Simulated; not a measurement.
GeSe$_{2}$: Br on a Se site

Theory: DFT PBE, scalar-relativistic, plane waves, PAW. Settings: 420 eV cutoff, 2×2×2 k-mesh, Gaussian smearing of 0.01 eV, collinear spin in charge 0 alone.

Host crystal, relaxed:

```
Ge Se
1.0
    -3.02121    3.02121    4.85142
     3.02121   -3.02121    4.85142
     3.02121    3.02121   -4.85142
Ge Se
2 4
Direct
  0.75000 0.25000 0.50000
  0.00000 0.00000 0.00000
  0.64003 0.62500 0.51503
  0.37500 0.89003 0.01503
  0.87500 0.35997 0.98497
  0.10997 0.12500 0.48497
```

Supercell of 48 atoms, rows in host cell vectors: 0 2 2; -2 0 -2; 0 -2 0. Atoms relax at the host's cell, keeping the symmetry that the supercell leaves at the site. The cell is small, so energies carry finite-size errors of tenths of an eV. The host's Kohn–Sham gap is 1.61 eV. Atoms are taken from and returned to the elements' standard states. Charged cells are corrected for image charges with the computed static dielectric tensor (mean 10.5) and aligned with the host's potential at far atoms (alignment terms reach 0.06 eV). No band-filling term is added, and the Fermi level counts from the host's valence band top.

Defect: Br on a Se site at (0.640, 0.625, 0.515) of the host cell.

Q: What is the formation energy of the neutral defect?

A: 0.68 eV.

Q: Does the neutral defect carry a moment, and how do its surroundings relax?

A: It changes the cell's moment by 1.00 μB. The nearest neighbours before are 2 Ge at 2.40 Å; after relaxation the atoms near the site are 2 Ge at 2.56 Å; the largest move is 0.34 Å.

Q: Charges +1, 0, -1 were computed. Which is stable where in the gap?

A: Among the charges computed the stable one is +1 at the valence band top, changing to 0 at 1.11 eV, changing to -1 at 1.23 eV. Levels between neighbouring charges: (+1/0) 1.11 eV, (0/-1) 1.23 eV.

Cost: 4 runs of about 65 core-minutes in all, on AMD EPYC 9R45 (Zen 5) (shared hosts).